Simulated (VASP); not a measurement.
Runs of VASP 6.6.1 on Zr. Symmetry: Im-3m, No. 229, cubic system. Conventional cell: a = 3.620 Å, b = 3.620 Å, c = 3.620 Å, α = 90.00°, β = 90.00°, γ = 90.00°. Around Zr (site symmetry m-3m) lie 8 Zr at 3.14 Å. This isn't the form of Zr at room conditions, which is hcp.

| task | potentials or basis | cell | cutoff (eV) | gap on the mesh (eV) | pressure (GPa) | relaxed volume (Å³/atom) |
| --- | --- | --- | --- | --- | --- | --- |
| band structure | VASP PAW PBE potentials, release 64 (Zr_sv) | as given | 500 | - | -3.3 | - |
| band structure | VASP PAW PBE potentials, release 64 (Zr_sv_GW) | as given | 600 | - | -3.7 | - |
| relaxation of cell and atoms | VASP PAW PBE potentials, release 64 (Zr_sv_GW) | relaxed | 680 | none | 0.0 | 22.73 |
| relaxation of cell and atoms | VASP PAW PBE potentials, release 64 (Zr_sv_GW) | relaxed | 630 | none | 0.0 | (a) |

Alike in all rows: level PBE; no spin polarisation; k mesh 10 × 10 × 10; smearing fermi-dirac 0.05 eV.

Q: Estimate the missing entries.

A: (a) 22.69.

A k mesh can miss the band edges, and the runs leave out spin-orbit coupling on Zr.

A gap of «none» marks a metal or a gap under the smearing width.

Wall-clock times: PBE band structure (2 runs), 11 to 15 s each; PBE cell relaxation (2 runs), 19 to 20 s each. They ran on one MPI rank of Intel Xeon 6975P-C (Granite Rapids). Launch command: `mpirun -np 1 vasp_std > vasp.out`. This isn't a like-for-like benchmark. The hosts were shared with other jobs, which can slow a run.
